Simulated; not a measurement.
# Ni3N: the cost of one run

Method: DFT PBE, scalar-relativistic, plane waves, PAW.

## Step 1: The starting structure

It takes space group P6_322 (No. 182, hexagonal). Conventional cell: a = 4.616 Å, b = 4.616 Å, c = 4.301 Å, α = 90.00°, β = 90.00°, γ = 120.00°. Ni (site symmetry 2) is surrounded by 2 N at 1.88 Å. N (site symmetry 32) is surrounded by 6 Ni at 1.88 Å.

Coordinates:

```cif
data_structure
_symmetry_space_group_name_H-M 'P 1'
_symmetry_Int_Tables_number 1
_cell_length_a 4.6157
_cell_length_b 4.6157
_cell_length_c 4.3007
_cell_angle_alpha 90.000
_cell_angle_beta 90.000
_cell_angle_gamma 120.000
_cell_volume 79.35
loop_
_atom_site_label
_atom_site_type_symbol
_atom_site_fract_x
_atom_site_fract_y
_atom_site_fract_z
_atom_site_occupancy
Ni1 Ni 0.00000 0.66955 0.50000 1
Ni2 Ni 0.00000 0.33045 0.00000 1
Ni3 Ni 0.66955 0.66955 0.00000 1
Ni4 Ni 0.66955 0.00000 0.50000 1
Ni5 Ni 0.33045 0.33045 0.50000 1
Ni6 Ni 0.33045 0.00000 0.00000 1
N1 N 0.66667 0.33333 0.75000 1
N2 N 0.33333 0.66667 0.25000 1
```

It goes back to an entry of the Materials Project, which need not be the stable form.

This cell was relaxed beforehand with the same method: volume 9.92 Å³/atom, gap on the mesh none (metal).

## Step 2: Relaxing with PBEsol

input.yaml

```yaml
crystal:
  lattice:
    - [4.6157037072, 0.0, 0.0]
    - [-2.3078518536, 3.9973166668, 0.0]
    - [0.0, 0.0, 4.3007404178]
  atoms:
    - { symbol: Ni, position: [0.0, 0.6695536738, 0.5] }
    - { symbol: Ni, position: [0.0, 0.3304463262, 0.0] }
    - { symbol: Ni, position: [0.6695536738, 0.6695536738, 0.0] }
    - { symbol: Ni, position: [0.6695536738, 0.0, 0.5] }
    - { symbol: Ni, position: [0.3304463262, 0.3304463262, 0.5] }
    - { symbol: Ni, position: [0.3304463262, 0.0, 0.0] }
    - { symbol: "N", position: [0.6666666667, 0.3333333333, 0.75] }
    - { symbol: "N", position: [0.3333333333, 0.6666666667, 0.25] }
basis:
  ecutwfc: 420
kpoints:
  mp_grid: { grid: [9, 9, 8] }
hamiltonian:
  xc: pbesol
scf:
  occupations: { method: gaussian, width: 0.1 }
output:
  forces: true
  stress: true
  eigenvalues: true
relax:
  adjacent_minimum: "off"
  f_tol: 0.005
  max_steps: 50
  cell: { stress_tol: 0.05 }
```

Started as:

```bash
dft run input.yaml --threads 2 --pin off --max-ram 5120MiB --backend cpu --events-out ev --progress --plain --runs-dir out
```

**Question.** How long does this run take on 2 threads of Intel Xeon Platinum 8175M at 2.50GHz (Skylake/Cascade Lake), shared host, and how much memory does it need?

About 3.1 min, with a peak of 0.65 GiB.
